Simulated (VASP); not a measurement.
# TiSe2 (P-3m1) in VASP: a series of runs

The runs below take TiSe2 through single point, with LDA, PBE0.

The COD entry that gives the cell may itself be a prediction, so a difference from it is no test against experiment.

Program: VASP 6.6.1. These are calculated values, not measurements. Logs are shortened: lines on timing, memory, paths and dates and some standing lists are left out, and cuts for length are marked.

**1. The structure**

It takes space group P-3m1 (No. 164, trigonal). Conventional cell: a = 3.536 Å, b = 3.536 Å, c = 6.004 Å, α = 90.00°, β = 90.00°, γ = 120.00°. Around Se (site symmetry 3m) lie 3 Ti at 2.55 Å. Ti (site symmetry -3m) is surrounded by 6 Se at 2.55 Å.

**2. Single point, LDA, spin-orbit coupling, no magnetisation**

File INCAR:

```
SYSTEM = TiSe2
  PREC = Accurate
  ENCUT = 520
  EDIFF = 1E-7
  ISMEAR = 0
  SIGMA = 0.02
  LREAL = .FALSE.
  LASPH = .TRUE.
  NELM = 100
  ALGO = Normal
  ISIF = 2
  LWAVE = .FALSE.
  LCHARG = .FALSE.
  LNONCOLLINEAR = .TRUE.
  MAGMOM = 0 0 0 0 0 0 0 0 0
  LORBIT = 11
  LSORBIT = .TRUE.
  GGA_COMPAT = .FALSE.
  LMAXMIX = 4
  GGA = CA
  NBANDS = 40
```

File KPOINTS:

```
regular mesh
0
G
  9 9 5
  0 0 0
```

File POSCAR:

```
TiSe2
1.0
    3.5360000000      0.0000000000      0.0000000000
   -1.7680000000      3.0622658278      0.0000000000
    0.0000000000      0.0000000000      6.0040000000
Se Ti
2 1
Direct
    0.6666666667      0.3333333333      0.7448000000
    0.3333333333      0.6666666667      0.2552000000
    0.0000000000      0.0000000000      0.0000000000
```

Potentials or basis: VASP PAW LDA potentials, release 64 (Se, Ti_sv).

Run with:

```bash
$ cat potpaw_LDA.64/Se/POTCAR potpaw_LDA.64/Ti_sv/POTCAR > POTCAR
$ mpirun -np 1 vasp_ncl > vasp.out
```

OUTCAR:

```text
SYSTEM = TiSe2
   PREC = Accurate
   ENCUT = 520
   EDIFF = 1E-7
   ISMEAR = 0
   LREAL = .FALSE.
   LASPH = .TRUE.
   NELM = 100
   ISIF = 2
   LNONCOLLINEAR = .TRUE.
   LORBIT = 11
   LSORBIT = .TRUE.
   GGA = CA

 Found     50 irreducible k-points:

 Following reciprocal coordinates:
            Coordinates               Weight
  0.000000  0.000000  0.000000      1.000000
  0.111111 -0.000000  0.000000      6.000000
  0.222222  0.000000  0.000000      6.000000
  0.333333 -0.000000  0.000000      6.000000
  0.444444  0.000000  0.000000      6.000000
  0.111111  0.111111  0.000000      6.000000
   k-points           NKPTS =     50   k-points in BZ     NKDIM =     50   number of bands    NBANDS=     40
   number of dos      NEDOS =    301   number of ions     NIONS =      3
   total plane-waves  NPLWV =  37632
   dimension x,y,z NGX =    28 NGY =   28 NGZ =   48
   dimension x,y,z NGXF=    56 NGYF=   56 NGZF=   96
   ions per type =               2   1
   NGX,Y,Z   is equivalent  to a cutoff of  13.16, 13.16, 13.29 a.u.
   NGXF,Y,Z  is equivalent  to a cutoff of  26.33, 26.33, 26.58 a.u.
 SYSTEM =  TiSe2
   PREC   = accura    normal or accurate (medium, high low for compatibility)
   ISTART =      0    job   : 0-new  1-cont  2-samecut
   ICHARG =      2    charge: 1-file 2-atom 10-const
   ISPIN  =      1    spin polarized calculation?
   LNONCOLLINEAR =      T non collinear calculations
   LSORBIT =      T    spin-orbit coupling
   LASPH  =      T    aspherical Exc in radial PAW
   ENCUT  =  520.0 eV  38.22 Ry    6.18 a.u.   6.57  6.57 11.16*2*pi/ulx,y,z
   NELM   =    100;   NELMIN=  2; NELMDL= -5     # of ELM steps
   EDIFF  = 0.1E-06   stopping-criterion for ELM
   LREAL  =      F    real-space projection
   EDIFFG = 0.1E-05   stopping-criterion for IOM
   NSW    =      0    number of steps for IOM
   IBRION =     -1    ionic relax: 0-MD 1-quasi-New 2-CG
   NFREE  =      0    steps in history (QN), initial steepest desc. (CG)
   ISIF   =      2    stress and relaxation
   ISYM   =      2    0-nonsym 1-usesym 2-fastsym
   POTIM  = 0.5000    time-step for ionic-motion
   TEBEG  =    0.0;   TEEND  =   0.0 temperature during run
   PSTRESS=    0.0 pullay stress
   NELECT =      24.0000    total number of electrons
   NUPDOWN=      -1.0000    fix difference up-down
   EMIN   =  10.00;   EMAX   =-10.00  energy-range for DOS
   EFERMI =   0.00;   METHOD = LEGACY
   ISMEAR =     0;   SIGMA  =   0.02  broadening in eV -4-tet -1-fermi 0-gaus
   EFERMI_NEDOS =   21; number of points for ismear=-14 and -15
   IALGO  =     38    algorithm
   IMIX   =      4    mixing-type and parameters
     AMIX     =   0.40;   BMIX     =  1.00
[... 286 lines left out ...]
  Total       -2.0112251     -2.0112251     -1.5494336      0.0000000      0.0000000      0.0000000
  in kB      -49.5650360    -49.5650360    -38.1845537      0.0000000      0.0000000      0.0000000
  external PRESSURE =     -45.7715419 kB  Pullay stress =       0.0000000 kB

 VOLUME and BASIS-vectors are now :
 -----------------------------------------------------------------------------
  energy-cutoff  :      520.00
  volume of cell :       65.01
      direct lattice vectors                 reciprocal lattice vectors
     3.536000000  0.000000000  0.000000000     0.282805430  0.163277791  0.000000000
    -1.768000000  3.062265828  0.000000000     0.000000000  0.326555582  0.000000000
     0.000000000  0.000000000  6.004000000     0.000000000  0.000000000  0.166555630

 POSITION                                       TOTAL-FORCE (eV/Angst)
 -----------------------------------------------------------------------------------
      1.76800      1.02076      4.47178        -0.000000      0.000000      0.243081
     -0.00000      2.04151      1.53222         0.000000      0.000000     -0.243081
      0.00000      0.00000      0.00000        -0.000000      0.000000      0.000000
 -----------------------------------------------------------------------------------
    total drift:                                0.000000     -0.000000      0.000000

  FREE ENERGIE OF THE ION-ELECTRON SYSTEM (eV)
  ---------------------------------------------------
  free  energy   TOTEN  =       -20.3262911716 eV

  energy  without entropy=      -20.3259636086  energy(sigma->0) =      -20.32612739

 Spin-Orbit-Coupling matrix elements

 Ion:    1  E_soc:     -0.0447640
 l=   1
     0.0000000    -0.0075957    -0.0072000
    -0.0075957     0.0000000    -0.0075957
    -0.0072000    -0.0075957     0.0000000
 l=   2
     0.0000000    -0.0000001     0.0000000    -0.0000001     0.0000011
    -0.0000001     0.0000000     0.0000023     0.0000038    -0.0000001
     0.0000000     0.0000023     0.0000000     0.0000023     0.0000000
    -0.0000001     0.0000038     0.0000023     0.0000000    -0.0000001
     0.0000011    -0.0000001     0.0000000    -0.0000001     0.0000000
 l=   3
     0.0000000     0.0000000     0.0000000     0.0000000     0.0000000     0.0000000     0.0000000
     0.0000000     0.0000000     0.0000000     0.0000000     0.0000000     0.0000000     0.0000000
     0.0000000     0.0000000     0.0000000     0.0000000     0.0000000     0.0000000     0.0000000
     0.0000000     0.0000000     0.0000000     0.0000000     0.0000000     0.0000000     0.0000000
[... 29 lines left out ...]
 l=   2
     0.0000000    -0.0000815     0.0000000    -0.0000815    -0.0001344
    -0.0000815     0.0000000    -0.0001321    -0.0001498    -0.0000815
     0.0000000    -0.0001321     0.0000000    -0.0001321     0.0000000
    -0.0000815    -0.0001498    -0.0001321     0.0000000    -0.0000815
    -0.0001344    -0.0000815     0.0000000    -0.0000815     0.0000000
 l=   3
     0.0000000     0.0000000     0.0000000     0.0000000     0.0000000     0.0000000     0.0000000
     0.0000000     0.0000000     0.0000000     0.0000000     0.0000000     0.0000000     0.0000000
     0.0000000     0.0000000     0.0000000     0.0000000     0.0000000     0.0000000     0.0000000
     0.0000000     0.0000000     0.0000000     0.0000000     0.0000000     0.0000000     0.0000000
     0.0000000     0.0000000     0.0000000     0.0000000     0.0000000     0.0000000     0.0000000
     0.0000000     0.0000000     0.0000000     0.0000000     0.0000000     0.0000000     0.0000000
     0.0000000     0.0000000     0.0000000     0.0000000     0.0000000     0.0000000     0.0000000

 total charge

# of ion       s       p       d       tot
------------------------------------------
    1        1.476   2.345   0.035   3.856
    2        1.476   2.345   0.035   3.856
    3        2.182   6.160   1.861  10.203
--------------------------------------------------
tot          5.134  10.850   1.932  17.915

 magnetization (x)

# of ion       s       p       d       tot
------------------------------------------
    1       -0.000   0.000   0.000  -0.000
    2        0.000  -0.000   0.000  -0.000
    3       -0.000   0.000  -0.000  -0.000
--------------------------------------------------
tot         -0.000  -0.000  -0.000  -0.000

 magnetization (y)

# of ion       s       p       d       tot
------------------------------------------
    1        0.000   0.000   0.000   0.000
    2        0.000   0.000   0.000   0.000
    3        0.000   0.000   0.000   0.000
--------------------------------------------------
tot          0.000   0.000   0.000   0.000

 magnetization (z)

# of ion       s       p       d       tot
------------------------------------------
    1        0.000   0.000   0.000   0.000
    2        0.000   0.000   0.000   0.000
    3        0.000   0.000   0.000   0.000
--------------------------------------------------
tot          0.000   0.000   0.000   0.000
```

Wall time 3.5 min (1 thread of Intel Xeon Platinum 8488C (Sapphire Rapids), shared host); peak memory 0.37 GiB.

The run converged, but some of its settings lie outside the range that counts as converged, so its numbers aren't taken as properties of the crystal.

What came out:

```yaml
Free_energy: -20.3263 eV
Pressure: -4.6 GPa
Largest_force: 0.243 eV/Å
Valence_electrons_inside_the_program's_atomic_spheres: Se 3.86; Ti 10.20
```

**3. Single point, PBE0**

POSCAR is that of step 2.

File INCAR.step1:

```
SYSTEM = TiSe2
PREC = Accurate ; ENCUT = 400
EDIFF = 1E-5 ; ISMEAR = 0
SIGMA = 0.01 ; LREAL = .FALSE.
LASPH = .TRUE. ; NELM = 100
ALGO = Normal ; ISIF = 2
LWAVE = .TRUE. ; NBANDS = 20
NKRED = 1 ; GGA = PE
```

File INCAR.step2:

```
SYSTEM = TiSe2
PREC = Accurate ; ENCUT = 400
EDIFF = 1E-6 ; ISMEAR = 0
SIGMA = 0.01 ; LREAL = .FALSE.
LASPH = .TRUE. ; NELM = 100
ALGO = Normal ; ISIF = 2
LWAVE = .FALSE. ; LCHARG = .FALSE.
GGA = PE ; LHFCALC = .TRUE.
AEXX = 0.25 ; PRECFOCK = Normal
NBANDS = 20 ; NKRED = 1
ISTART = 1
```

File KPOINTS:

```
regular mesh
0
G
  6 6 3
  0 0 0
```

Potentials or basis: VASP PAW PBE potentials, release 64 (Se, Ti_sv).

Run with:

```bash
$ cat potpaw_PBE.64/Se/POTCAR potpaw_PBE.64/Ti_sv/POTCAR > POTCAR
$ cp INCAR.step1 INCAR
$ mpirun -np 1 vasp_std > vasp.out
$ cp INCAR.step2 INCAR
$ mpirun -np 1 vasp_std > vasp.out
```

OUTCAR:

```text
SYSTEM = TiSe2
   PREC = Accurate
   ENCUT = 400
   EDIFF = 1E-6
   ISMEAR = 0
   LREAL = .FALSE.
   LASPH = .TRUE.
   NELM = 100
   ISIF = 2
   GGA = PE
   LHFCALC = .TRUE.
   AEXX = 0.25
   PRECFOCK = Normal
   NKRED = 1
   ISTART = 1

 Found     17 irreducible k-points:

 Following reciprocal coordinates:
            Coordinates               Weight
  0.000000  0.000000  0.000000      1.000000
  0.166667  0.000000  0.000000      6.000000
  0.333333  0.000000  0.000000      6.000000
  0.500000  0.000000  0.000000      3.000000
  0.166667  0.166667  0.000000      6.000000
  0.333333  0.166667  0.000000     12.000000
   k-points           NKPTS =     17   k-points in BZ     NKDIM =    108   number of bands    NBANDS=     20
   number of dos      NEDOS =    301   number of ions     NIONS =      3
   total plane-waves  NPLWV =  23040
   dimension x,y,z NGX =    24 NGY =   24 NGZ =   40
   dimension x,y,z NGXF=    48 NGYF=   48 NGZF=   80
   ions per type =               2   1
   NGX,Y,Z   is equivalent  to a cutoff of  11.28, 11.28, 11.08 a.u.
   NGXF,Y,Z  is equivalent  to a cutoff of  22.57, 22.57, 22.15 a.u.
 SYSTEM =  TiSe2
   PREC   = accura    normal or accurate (medium, high low for compatibility)
   ISTART =      1    job   : 0-new  1-cont  2-samecut
   ICHARG =      0    charge: 1-file 2-atom 10-const
   ISPIN  =      1    spin polarized calculation?
   LNONCOLLINEAR =      F non collinear calculations
   LSORBIT =      F    spin-orbit coupling
   LASPH  =      T    aspherical Exc in radial PAW
   ENCUT  =  400.0 eV  29.40 Ry    5.42 a.u.   5.77  5.77  9.79*2*pi/ulx,y,z
   NELM   =    100;   NELMIN=  2; NELMDL=  0     # of ELM steps
   EDIFF  = 0.1E-05   stopping-criterion for ELM
   LREAL  =      F    real-space projection
   EDIFFG = 0.1E-04   stopping-criterion for IOM
   NSW    =      0    number of steps for IOM
   IBRION =     -1    ionic relax: 0-MD 1-quasi-New 2-CG
   NFREE  =      0    steps in history (QN), initial steepest desc. (CG)
   ISIF   =      2    stress and relaxation
   ISYM   =      3    0-nonsym 1-usesym 2-fastsym
   POTIM  = 0.5000    time-step for ionic-motion
   TEBEG  =    0.0;   TEEND  =   0.0 temperature during run
   PSTRESS=    0.0 pullay stress
   NELECT =      24.0000    total number of electrons
   NUPDOWN=      -1.0000    fix difference up-down
   EMIN   =  10.00;   EMAX   =-10.00  energy-range for DOS
   EFERMI =   0.00;   METHOD = LEGACY
   ISMEAR =     0;   SIGMA  =   0.01  broadening in eV -4-tet -1-fermi 0-gaus
   EFERMI_NEDOS =   21; number of points for ismear=-14 and -15
   IALGO  =     38    algorithm
   IMIX   =      1    mixing-type and parameters
     AMIX     =   0.40;   BMIX     =  1.00
     AMIX_MAG =   1.60;   BMIX_MAG =  1.00
  volume/ion in A,a.u.               =      21.67       146.24
  Fermi-wavevector in a.u.,A,eV,Ry     =   1.174393  2.219280 18.765127  1.379198
  Thomas-Fermi vector in A             =   2.310790
   LORBIT       =      0    0 simple, 1 ext, 2 COOP (PROOUT), +10 PAW based schemes
   GGA     = PE    functional components
   LHFCALC =     T    Hartree Fock is set to
   PRECFOCK=normal    Normal, Fast or Accurate (Low or Medium for compatibility)
   ENCUT4O =  -1.0   cutoff for four orbital integrals eV
   NKREDX  =     1    reduce k-point grid by
   NKREDY  =     1    reduce k-point grid by
   NKREDZ  =     1    reduce k-point grid by
   AEXX    =    0.2500 exact exchange contribution
   HFSCREEN=    0.0000 screening length (either q_TF or 0.3 A-1)
   HFSCREENC=   0.0000 screening length for correlation (either q_TF or 0.3 A-1)
   ENCUTFOCK=  -1.0 apply spherical cutoff to Coloumb kernel
   IVDW    =     0    specifies the selected vdW correction
   LEPSILON=     F    determine dielectric tensor
   LRPA    =     F    only Hartree local field effects (RPA)
 non-spin polarized calculation
 Gauss-broadening in eV      SIGMA  =   0.01
  energy-cutoff  :      400.00
  volume of cell :       65.01
 maximum number of plane-waves:      1192
 NGX is ok and might be reduce to    24
  NGX = 18; NGY = 18; NGZ = 30

 number of electron      24.0000011 magnetization

 Free energy of the ion-electron system (eV)
  ---------------------------------------------------
  ext. energy  EPLUGINS =         0.00000000
  ---------------------------------------------------
  free energy    TOTEN  =       -24.18785958 eV

  energy without entropy =      -24.18757391  energy(sigma->0) =      -24.18771675

 E-fermi :   5.1050     XC(G=0):  -7.9021

 val. band max:        4.5118904930   @ k =   0.0000   0.0000   0.3333
 cond. band min:       5.1080411315   @ k =   0.5000   0.0000   0.3333
 fundamental gap:      0.5961506385
 Fermi energy:         5.1049954296

 k-point     1 :       0.0000    0.0000    0.0000
  band No.  band energies     occupation
      1     -58.6350      2.00000
      2     -33.2082      2.00000
      3     -33.1769      2.00000
      4     -33.1769      2.00000
      5     -11.3827      2.00000
      6      -9.7459      2.00000
[... 12 lines left out ...]
     19      11.5429      0.00000
     20      15.0946      0.00000

 k-point     2 :       0.1667    0.0000    0.0000
  band No.  band energies     occupation
      1     -58.6337      2.00000
      2     -33.2038      2.00000
      3     -33.2028      2.00000
      4     -33.1832      2.00000
      5     -11.0533      2.00000
      6      -9.6413      2.00000
[... 12 lines left out ...]
     19      13.0350      0.00000
     20      14.6804      0.00000

 k-point     3 :       0.3333    0.0000    0.0000
  band No.  band energies     occupation
      1     -58.6291      2.00000
      2     -33.2553      2.00000
      3     -33.1955      2.00000
      4     -33.1941      2.00000
      5     -10.2430      2.00000
      6      -9.4485      2.00000
[... 12 lines left out ...]
     19      12.8485      0.00000
     20      13.5266      0.00000

 k-point     4 :       0.5000    0.0000    0.0000
  band No.  band energies     occupation
      1     -58.6267      2.00000
      2     -33.2815      2.00000
      3     -33.2015      2.00000
      4     -33.1894      2.00000
      5      -9.5575      2.00000
      6      -9.5295      2.00000
[... 12 lines left out ...]
     19      12.5473      0.00000
     20      13.2060      0.00000

 k-point     5 :       0.1667    0.1667    0.0000
  band No.  band energies     occupation
      1     -58.6302      2.00000
      2     -33.2374      2.00000
      3     -33.1980      2.00000
      4     -33.1960      2.00000
      5     -10.4793      2.00000
      6      -9.4857      2.00000
[... 12 lines left out ...]
     19      14.2789      0.00000
     20      14.3255      0.00000

 k-point     6 :       0.3333    0.1667    0.0000
  band No.  band energies     occupation
      1     -58.6267      2.00000
      2     -33.2680      2.00000
      3     -33.2151      2.00000
      4     -33.1897      2.00000
      5      -9.7143      2.00000
      6      -9.3802      2.00000
[... 12 lines left out ...]
     19      13.6607      0.00000
     20      14.0658      0.00000

 [... further k-points ...]
[... 5 lines left out ...]
  --------------------------------------------------------------------------------------
  -------------------------------------------------------------------------------------
  Total       -0.1154802     -0.1154802     -0.1334965     -0.0000000      0.0000000      0.0000000
  in kB       -2.8459171     -2.8459171     -3.2899142     -0.0000000      0.0000000      0.0000000
  external PRESSURE =      -2.9939161 kB  Pullay stress =       0.0000000 kB

 VOLUME and BASIS-vectors are now :
 -----------------------------------------------------------------------------
  energy-cutoff  :      400.00
  volume of cell :       65.01
      direct lattice vectors                 reciprocal lattice vectors
     3.536000000  0.000000000  0.000000000     0.282805430  0.163277791  0.000000000
    -1.768000000  3.062265828  0.000000000     0.000000000  0.326555582  0.000000000
     0.000000000  0.000000000  6.004000000     0.000000000  0.000000000  0.166555630

 POSITION                                       TOTAL-FORCE (eV/Angst)
 -----------------------------------------------------------------------------------
      1.76800      1.02076      4.47178         0.000000      0.000000      0.314571
     -0.00000      2.04151      1.53222        -0.000000      0.000000     -0.314571
      0.00000      0.00000      0.00000        -0.000000      0.000000      0.000000
 -----------------------------------------------------------------------------------
    total drift:                               -0.000000      0.000000     -0.000000

  FREE ENERGIE OF THE ION-ELECTRON SYSTEM (eV)
  ---------------------------------------------------
  free  energy   TOTEN  =       -24.1878595816 eV

  energy  without entropy=      -24.1875739106  energy(sigma->0) =      -24.18771675
```

It took 21 min on 1 thread of Intel Xeon 6975P-C (Granite Rapids), shared host; peak memory 0.17 GiB.

These settings aren't checked as converged: the numbers below hold their error.

What came out:

```yaml
Free_energy: -24.1879 eV
Pressure: -0.3 GPa
Largest_force: 0.315 eV/Å
Band_gap_on_the_k_mesh: none (metal or under the smearing width)
```

Caveat: the PAW data sets were made with another functional, which shifts forces and pressure a little; this functional lacks dispersion, which binds the layers, so the pressure and a relaxed spacing across them are unreliable.
